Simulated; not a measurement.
Band table of ZrBr

```xyz
4
Lattice="1.7516 1.0113 9.3570 -1.7516 1.0113 9.3570 0.0000 -2.0225 9.3570" Properties=species:S:1:pos:R:3 pbc="T T T"
Zr    0.0000    0.0000    5.8725
Zr    0.0000    0.0000   22.1985
Br    0.0000    0.0000   10.9954
Br    0.0000    0.0000   17.0756
```

Atoms are numbered in the order listed.

The cell is COD entry 4343762, as deposited and not checked against the literature; nothing was relaxed.

These are results of DFT, PBE, all-electron LAPW, scalar-relativistic, not measurements.

The runs use a Γ-centred 10×10×10 k mesh, Fermi–Dirac smearing of 0.02 eV, basis error target 0.5 meV/atom, no spin polarisation.

Path points, in fractions of the reciprocal vectors: Γ (0.000, 0.000, 0.000), T (0.500, 0.500, 0.500), H2 (0.826, 0.174, 0.500), H0 (0.500, -0.174, 0.174), L (0.500, 0.000, 0.000), S0 (0.337, -0.337, 0.000), S2 (0.663, 0.000, 0.337), F (0.500, 0.000, 0.500). Levels in eV from the Fermi level; bands 43 to 62, counted from the lowest band of the run. The gap is zero.

```
# k(1/Å) point b43 b44 b45 b46 b47 b48 b49 b50 b51 b52 b53 b54 b55 b56 b57 b58 b59 b60 b61 b62
0.000 Γ -17.51 -17.30 -6.94 -5.66 -3.79 -3.79 -3.62 -3.62 -2.63 -1.43 0.26 0.26 0.59 0.88 0.88 1.63 1.63 3.09 3.09 3.48
0.042 - -17.51 -17.30 -6.93 -5.67 -3.78 -3.78 -3.62 -3.62 -2.62 -1.44 0.26 0.26 0.59 0.88 0.88 1.63 1.63 3.09 3.09 3.46
0.084 - -17.51 -17.30 -6.91 -5.72 -3.78 -3.78 -3.63 -3.63 -2.57 -1.46 0.26 0.26 0.59 0.89 0.89 1.63 1.63 3.09 3.09 3.40
0.126 - -17.50 -17.31 -6.87 -5.78 -3.77 -3.77 -3.63 -3.63 -2.49 -1.50 0.25 0.25 0.59 0.89 0.89 1.63 1.63 3.09 3.09 3.32
0.168 - -17.50 -17.31 -6.83 -5.86 -3.76 -3.76 -3.65 -3.65 -2.39 -1.56 0.25 0.25 0.59 0.90 0.90 1.63 1.63 3.10 3.10 3.24
0.210 - -17.49 -17.32 -6.77 -5.95 -3.75 -3.75 -3.66 -3.66 -2.28 -1.63 0.25 0.25 0.60 0.91 0.91 1.63 1.63 3.10 3.10 3.17
0.252 - -17.49 -17.32 -6.71 -6.04 -3.74 -3.74 -3.67 -3.67 -2.17 -1.71 0.24 0.24 0.60 0.91 0.91 1.63 1.63 3.10 3.10 3.11
0.294 - -17.48 -17.33 -6.66 -6.10 -3.73 -3.73 -3.68 -3.68 -2.05 -1.80 0.24 0.24 0.60 0.92 0.92 1.63 1.63 3.07 3.10 3.10
0.336 T -17.48 -17.33 -6.64 -6.13 -3.72 -3.72 -3.69 -3.69 -1.97 -1.88 0.24 0.24 0.61 0.92 0.92 1.63 1.63 3.06 3.10 3.10
0.482 - -17.45 -17.30 -6.60 -6.06 -3.95 -3.92 -3.75 -3.73 -1.96 -1.82 0.08 0.25 0.69 0.86 0.98 1.57 1.71 3.08 3.09 3.44
0.628 - -17.37 -17.22 -6.48 -5.89 -4.54 -4.41 -3.87 -3.87 -1.96 -1.71 -0.26 0.30 0.82 0.84 1.10 1.54 1.93 3.07 3.29 4.23
0.774 - -17.25 -17.11 -6.33 -5.69 -5.15 -5.01 -4.09 -4.09 -1.99 -1.59 -0.62 0.42 0.89 0.90 1.24 1.72 2.29 3.01 3.77 4.98
0.920 - -17.11 -16.97 -6.21 -5.86 -5.52 -5.33 -4.42 -4.39 -1.97 -1.50 -0.92 0.62 0.96 1.01 1.38 2.19 2.79 2.97 4.23 5.42
1.066 - -16.96 -16.85 -6.32 -6.23 -5.69 -5.23 -4.81 -4.75 -1.89 -1.39 -1.10 0.90 0.95 1.16 1.56 2.80 3.11 3.33 4.48 5.65
1.212 - -16.83 -16.75 -6.52 -6.43 -5.64 -5.32 -5.11 -5.09 -1.80 -1.26 -1.14 0.85 1.27 1.29 1.82 3.26 3.45 3.47 4.75 5.58
1.358 - -16.73 -16.70 -6.55 -6.40 -5.78 -5.70 -5.23 -5.17 -1.76 -1.13 -1.07 0.82 1.38 1.64 2.13 3.06 3.29 3.75 5.05 5.11
1.504 H2 -16.69 -16.69 -6.41 -6.17 -6.08 -6.07 -5.21 -5.17 -1.74 -1.06 -1.05 0.95 1.34 1.91 2.41 2.69 2.75 4.11 4.89 5.32
1.532 - -16.69 -16.69 -6.40 -6.16 -6.09 -6.07 -5.21 -5.17 -1.74 -1.06 -1.05 0.95 1.34 1.91 2.41 2.69 2.74 4.12 4.88 5.35
1.561 - -16.69 -16.69 -6.40 -6.16 -6.09 -6.08 -5.21 -5.17 -1.74 -1.06 -1.05 0.96 1.33 1.92 2.41 2.69 2.73 4.13 4.86 5.39
1.589 - -16.69 -16.69 -6.39 -6.15 -6.10 -6.08 -5.21 -5.17 -1.74 -1.06 -1.05 0.96 1.33 1.92 2.41 2.69 2.72 4.13 4.85 5.44
1.618 - -16.69 -16.69 -6.39 -6.15 -6.10 -6.08 -5.21 -5.17 -1.74 -1.06 -1.05 0.96 1.33 1.92 2.41 2.69 2.72 4.13 4.84 5.45
1.647 - -16.69 -16.69 -6.39 -6.15 -6.10 -6.08 -5.21 -5.17 -1.74 -1.06 -1.05 0.96 1.33 1.92 2.41 2.69 2.72 4.13 4.85 5.44
1.675 - -16.69 -16.69 -6.40 -6.16 -6.09 -6.08 -5.21 -5.17 -1.74 -1.06 -1.05 0.96 1.33 1.92 2.41 2.69 2.73 4.13 4.86 5.39
1.704 - -16.69 -16.69 -6.40 -6.16 -6.09 -6.07 -5.21 -5.17 -1.74 -1.06 -1.05 0.95 1.34 1.91 2.41 2.69 2.74 4.12 4.88 5.35
1.733 H0 -16.69 -16.69 -6.41 -6.17 -6.08 -6.07 -5.21 -5.17 -1.74 -1.06 -1.05 0.95 1.34 1.91 2.41 2.69 2.75 4.11 4.89 5.32
1.811 - -16.70 -16.68 -6.40 -6.28 -6.07 -5.97 -5.22 -5.14 -1.74 -1.08 -1.05 1.02 1.26 1.89 2.35 2.67 2.80 4.13 4.91 5.56
1.889 - -16.71 -16.69 -6.53 -6.44 -5.87 -5.77 -5.22 -5.12 -1.76 -1.12 -1.06 0.99 1.17 1.88 2.27 2.75 2.99 4.04 4.99 5.81
1.967 - -16.73 -16.70 -6.68 -6.59 -5.61 -5.60 -5.15 -5.11 -1.80 -1.15 -1.08 0.82 1.09 2.02 2.25 2.86 3.18 3.94 5.05 5.41
2.045 - -16.75 -16.71 -6.81 -6.72 -5.52 -5.36 -5.08 -4.99 -1.87 -1.17 -1.12 0.60 1.04 2.26 2.30 2.97 3.34 3.87 4.90 5.06
2.124 - -16.77 -16.72 -6.91 -6.82 -5.50 -5.23 -4.93 -4.78 -1.94 -1.17 -1.17 0.38 1.01 2.40 2.54 3.07 3.44 3.83 4.42 5.04
2.202 - -16.79 -16.74 -6.99 -6.89 -5.51 -5.22 -4.70 -4.58 -2.00 -1.21 -1.17 0.18 1.01 2.56 2.83 3.21 3.46 3.78 4.02 4.97
2.280 - -16.80 -16.75 -7.04 -6.93 -5.52 -5.22 -4.53 -4.45 -2.04 -1.25 -1.17 0.04 1.01 2.77 3.09 3.33 3.34 3.69 3.79 4.76
2.358 L -16.80 -16.75 -7.06 -6.95 -5.52 -5.22 -4.47 -4.40 -2.06 -1.26 -1.17 -0.01 1.01 2.93 3.17 3.26 3.37 3.63 3.73 4.62
2.489 - -16.83 -16.77 -6.97 -6.85 -5.57 -5.22 -4.45 -4.37 -2.04 -1.39 -1.07 0.02 0.99 2.61 2.93 3.27 3.31 3.60 3.64 4.56
2.619 - -16.92 -16.83 -6.72 -6.56 -5.69 -5.23 -4.39 -4.28 -1.99 -1.54 -0.99 0.11 0.92 2.14 2.51 2.69 3.06 3.56 3.88 4.58
2.749 - -17.04 -16.93 -6.35 -6.12 -5.84 -5.26 -4.29 -4.15 -1.98 -1.61 -0.92 0.26 0.79 1.73 2.05 2.15 2.74 3.52 3.81 4.82
2.879 - -17.18 -17.03 -6.29 -5.67 -5.53 -5.33 -4.16 -4.00 -2.06 -1.59 -0.76 0.44 0.61 1.45 1.64 1.73 2.42 3.45 3.46 5.10
3.009 - -17.31 -17.14 -6.52 -5.45 -5.06 -4.93 -4.03 -3.84 -2.18 -1.56 -0.48 0.44 0.60 1.25 1.31 1.53 2.12 3.05 3.34 4.99
3.140 - -17.42 -17.22 -6.74 -5.55 -4.44 -4.35 -3.90 -3.72 -2.34 -1.51 -0.15 0.32 0.68 1.04 1.07 1.54 1.87 2.81 3.23 4.37
3.270 - -17.49 -17.28 -6.89 -5.63 -3.95 -3.87 -3.82 -3.65 -2.52 -1.45 0.13 0.27 0.64 0.92 0.93 1.59 1.69 2.91 3.13 3.74
3.400 Γ -17.51 -17.30 -6.94 -5.66 -3.79 -3.79 -3.62 -3.62 -2.63 -1.43 0.26 0.26 0.59 0.88 0.88 1.63 1.63 3.09 3.09 3.48
3.551 - -17.48 -17.27 -6.87 -5.61 -4.00 -3.96 -3.82 -3.66 -2.49 -1.46 0.09 0.27 0.65 0.94 0.95 1.58 1.71 2.89 3.13 3.83
3.702 - -17.38 -17.20 -6.67 -5.50 -4.62 -4.52 -3.96 -3.81 -2.28 -1.52 -0.27 0.37 0.70 1.05 1.07 1.62 1.90 2.97 3.19 4.61
3.854 - -17.25 -17.08 -6.40 -5.37 -5.30 -5.16 -4.21 -4.06 -2.09 -1.55 -0.64 0.59 0.72 1.09 1.15 1.99 2.20 3.25 3.43 5.27
4.005 - -17.08 -16.95 -6.22 -5.76 -5.75 -5.25 -4.58 -4.40 -1.93 -1.51 -0.95 0.85 0.86 1.10 1.16 2.56 2.75 3.38 3.83 5.50
4.156 - -16.93 -16.83 -6.42 -6.20 -5.68 -5.17 -4.98 -4.81 -1.81 -1.38 -1.13 1.00 1.13 1.18 1.18 3.18 3.40 3.66 3.99 5.54
4.307 - -16.80 -16.74 -6.57 -6.42 -5.63 -5.29 -5.28 -5.11 -1.76 -1.22 -1.13 1.04 1.11 1.41 1.61 3.30 3.49 4.01 4.55 5.77
4.458 - -16.72 -16.69 -6.51 -6.39 -5.92 -5.73 -5.27 -5.12 -1.75 -1.12 -1.07 1.08 1.14 1.72 2.09 2.82 3.14 4.20 4.82 5.80
4.610 S0 -16.69 -16.69 -6.39 -6.15 -6.10 -6.08 -5.21 -5.17 -1.74 -1.06 -1.05 0.96 1.33 1.92 2.41 2.69 2.72 4.13 4.84 5.45
4.638 - -16.69 -16.69 -6.39 -6.15 -6.10 -6.09 -5.21 -5.17 -1.74 -1.06 -1.05 0.97 1.33 1.92 2.41 2.69 2.71 4.14 4.85 5.45
4.666 - -16.69 -16.69 -6.39 -6.15 -6.10 -6.09 -5.21 -5.17 -1.74 -1.06 -1.06 0.97 1.32 1.92 2.41 2.69 2.71 4.14 4.86 5.42
4.694 - -16.69 -16.69 -6.39 -6.15 -6.10 -6.09 -5.21 -5.17 -1.74 -1.06 -1.06 0.97 1.32 1.92 2.41 2.70 2.71 4.13 4.88 5.39
4.722 - -16.69 -16.69 -6.39 -6.16 -6.10 -6.09 -5.21 -5.17 -1.74 -1.06 -1.06 0.97 1.32 1.92 2.41 2.70 2.70 4.13 4.89 5.38
4.750 - -16.69 -16.69 -6.39 -6.15 -6.10 -6.09 -5.21 -5.17 -1.74 -1.06 -1.06 0.97 1.32 1.92 2.41 2.70 2.71 4.13 4.88 5.39
4.778 - -16.69 -16.69 -6.39 -6.15 -6.10 -6.09 -5.21 -5.17 -1.74 -1.06 -1.06 0.97 1.32 1.92 2.41 2.69 2.71 4.14 4.86 5.42
4.807 - -16.69 -16.69 -6.39 -6.15 -6.10 -6.09 -5.21 -5.17 -1.74 -1.06 -1.05 0.97 1.33 1.92 2.41 2.69 2.71 4.14 4.85 5.45
4.835 S2 -16.69 -16.69 -6.39 -6.15 -6.10 -6.08 -5.21 -5.17 -1.74 -1.06 -1.05 0.96 1.33 1.92 2.41 2.69 2.72 4.13 4.84 5.45
4.908 - -16.70 -16.69 -6.50 -6.31 -5.92 -5.91 -5.21 -5.20 -1.76 -1.09 -1.03 0.87 1.31 1.91 2.44 2.73 2.89 4.02 4.93 5.29
4.981 - -16.72 -16.69 -6.63 -6.46 -5.69 -5.69 -5.25 -5.19 -1.80 -1.12 -1.01 0.80 1.13 2.02 2.50 2.88 3.07 3.88 5.04 5.15
5.054 - -16.74 -16.70 -6.75 -6.60 -5.50 -5.44 -5.22 -5.18 -1.87 -1.15 -1.00 0.77 0.87 2.19 2.59 3.04 3.22 3.73 5.01 5.09
5.127 - -16.76 -16.71 -6.85 -6.71 -5.48 -5.24 -5.13 -5.02 -1.96 -1.16 -0.99 0.62 0.78 2.39 2.69 3.19 3.32 3.61 4.88 4.95
5.200 - -16.78 -16.72 -6.93 -6.81 -5.51 -5.21 -4.92 -4.76 -2.05 -1.16 -1.00 0.39 0.82 2.60 2.82 3.32 3.36 3.54 4.68 4.73
5.273 - -16.79 -16.73 -7.00 -6.87 -5.55 -5.21 -4.73 -4.53 -2.13 -1.16 -1.02 0.19 0.87 2.79 2.96 3.33 3.39 3.57 4.39 4.54
5.346 - -16.80 -16.74 -7.03 -6.91 -5.57 -5.21 -4.60 -4.37 -2.19 -1.15 -1.03 0.06 0.91 2.96 3.10 3.27 3.34 3.70 4.13 4.33
5.419 F -16.81 -16.74 -7.04 -6.93 -5.58 -5.21 -4.55 -4.31 -2.21 -1.15 -1.03 0.01 0.93 3.04 3.17 3.24 3.30 3.78 4.02 4.22
```

Time and hardware: the run behind this (4 atoms in its input) needed 1.8 min of wall time on one thread (processor not recorded). Command: `dft run input.yaml --threads 1 --pin off --max-ram 3072MiB --backend cpu --events-out ev --progress --plain --runs-dir out`. The program was a development build.
